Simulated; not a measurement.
A run on S2O5F2

```yaml
crystal:
  lattice:
    - [7.5214, 0.0, 0.0]
    - [0.0, 7.5214, 0.0]
    - [0.0, 0.0, 9.261]
  atoms:
    - { symbol: S, position: [0.67174, 0.07795, 0.13701] }
    - { symbol: S, position: [0.07795, 0.32826, 0.86299] }
    - { symbol: S, position: [0.32826, 0.92205, 0.13701] }
    - { symbol: S, position: [0.92205, 0.67174, 0.86299] }
    - { symbol: S, position: [0.17174, 0.42205, 0.36299] }
    - { symbol: S, position: [0.57795, 0.17174, 0.63701] }
    - { symbol: S, position: [0.82826, 0.57795, 0.36299] }
    - { symbol: S, position: [0.42205, 0.82826, 0.63701] }
    - { symbol: O, position: [0.5, 0.0, 0.21942] }
    - { symbol: O, position: [0.0, 0.5, 0.78058] }
    - { symbol: O, position: [0.0, 0.5, 0.28058] }
    - { symbol: O, position: [0.5, 0.0, 0.71942] }
    - { symbol: O, position: [0.7064, 0.9766, 0.0131] }
    - { symbol: O, position: [0.9766, 0.2936, 0.9869] }
    - { symbol: O, position: [0.2936, 0.0234, 0.0131] }
    - { symbol: O, position: [0.0234, 0.7064, 0.9869] }
    - { symbol: O, position: [0.2064, 0.5234, 0.4869] }
    - { symbol: O, position: [0.4766, 0.2064, 0.5131] }
    - { symbol: O, position: [0.7936, 0.4766, 0.4869] }
    - { symbol: O, position: [0.5234, 0.7936, 0.5131] }
    - { symbol: O, position: [0.7935, 0.1132, 0.247] }
    - { symbol: O, position: [0.1132, 0.2065, 0.753] }
    - { symbol: O, position: [0.2065, 0.8868, 0.247] }
    - { symbol: O, position: [0.8868, 0.7935, 0.753] }
    - { symbol: O, position: [0.2935, 0.3868, 0.253] }
    - { symbol: O, position: [0.6132, 0.2935, 0.747] }
    - { symbol: O, position: [0.7065, 0.6132, 0.253] }
    - { symbol: O, position: [0.3868, 0.7065, 0.747] }
    - { symbol: F, position: [0.5925, 0.25385, 0.08757] }
    - { symbol: F, position: [0.25385, 0.4075, 0.91243] }
    - { symbol: F, position: [0.4075, 0.74615, 0.08757] }
    - { symbol: F, position: [0.74615, 0.5925, 0.91243] }
    - { symbol: F, position: [0.0925, 0.24615, 0.41243] }
    - { symbol: F, position: [0.75385, 0.0925, 0.58757] }
    - { symbol: F, position: [0.9075, 0.75385, 0.41243] }
    - { symbol: F, position: [0.24615, 0.9075, 0.58757] }
kpoints:
  mp_grid: { grid: [3, 3, 3] }
scf:
  occupations: { method: fermi_dirac, width: 0.02 }
  max_iter: 75
hamiltonian:
  xc: scan0x
  pseudopotentials: { kind: paw }
output:
  forces: true
  stress: true
  populations: true
  efg:
    quadrupole_moments_barn: { S: -0.0694, O: -0.02558 }
    contact_densities: true
```

```sh
dft run input.yaml --threads 1 --pin off --max-ram 3072MiB --backend cpu --events-out ev --progress --plain --runs-dir out
```

Task: Does this calculation finish, and if not, why?

Result: The program refused the input. The input holds an unknown functional. The program says:

```
Error: YAML parse error: error: line 49 column 7: hamiltonian.xc: unknown variant `scan0x`, expected one of `lda`, `lda-pw`, `pw92`, `pbe`, `pbesol`, `rpbe`, `revpbe`, `blyp`, `pbe0`, `revpbe0`, `b3lyp`, `b3lyp5`, `hse06`, `wpbeh`, `hiss`, `lc_wpbe`, `cam_b3lyp`, `hf`, `r2scan`, `r2scanh`, `r2scan0`, `r2scan50`
  --> <input>:49:7
   |
47 |   max_iter: 75
48 | hamiltonian:
49 |   xc: scan0x
   |       ^ hamiltonian.xc: unknown variant `scan0x`, expected one of `lda`, `lda-pw`, `pw92`, `pbe`, `pbesol`, `rpbe`, `revpbe`, `blyp`, `pbe0`, `revpbe0`, `b3lyp`, `b3lyp5`, `hse06`, `wpbeh`, `hiss`, `lc_wpbe`, `cam_b3lyp`, `hf`, `r2scan`, `r2scanh`, `r2scan0`, `r2scan50`
50 |   pseudopotentials: { kind: paw }
51 | output:
   |
```

Against a sound input the change was `hamiltonian.xc`: pbe → scan0x; `scf.max_iter`: not typed → 75.

With the sound settings the run converges and gives V_zz (10²¹ V/m²) S -10.74 (η 0.35), O9 16.97 (η 0.63), O13 10.95 (η 0.13), O21 10.68 (η 0.19), F 23.5 (η 0.10); a site carries the number of its first atom in the input. The calculated pressure of 8 GPa (PBE) comes largely from the unrelaxed atoms: it is 1.8 GPa once they are relaxed in the same cell. The largest force is 1.9 eV/Å, so the atoms aren't at the calculated equilibrium and relaxing them would move these values.
